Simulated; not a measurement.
**Th: changes ranked by their effect on the pressure**

```yaml
crystal:
  lattice:
    - [-2.05500, 2.05500, 2.05500]
    - [2.05500, -2.05500, 2.05500]
    - [2.05500, 2.05500, -2.05500]
  atoms:
    - { symbol: Th, position: [0.00000, 0.00000, 0.00000] }
```

The cell comes from COD entry 9008553, which wasn't checked; take it as a given geometry.

These are results of DFT, PBE, all-electron LAPW, scalar-relativistic, not measurements.

Numerical set-up: a Γ-centred 14×14×14 k mesh, Fermi–Dirac smearing of 0.03 eV, basis error target 1 meV/atom, no spin polarisation.

Spin–orbit coupling is off unless a change turns it on.

In this reference run the pressure is -3.3 GPa (positive in compression). Each change below is made alone, on the same k mesh, with fractional coordinates held unless an atom is moved; x, y and z are the Cartesian axes.

Q: One change shifts the pressure by -1.1 GPa. Which?
A. equal xy, yz and zx engineering shear strains of -2 %
B. functional pbesol
C. volume scaled by 1.025
D. no relativity
E. functional lda
F. volume scaled by 0.975

A: C. The others give: equal xy, yz and zx engineering shear strains of -2 %, 0.0 GPa; no relativity, -9.9 GPa; functional pbesol, -2.9 GPa; volume scaled by 0.975, +1.1 GPa; functional lda, -4.2 GPa.

Timing: 7 timed runs behind this took 6.5 to 22 s of wall time each (median 7.5 s), on one thread of Intel Xeon Platinum 8259CL (Skylake/Cascade Lake) or Intel Xeon Platinum 8488C (Sapphire Rapids), where recorded. Some hosts were shared with other jobs. The program was a development build.
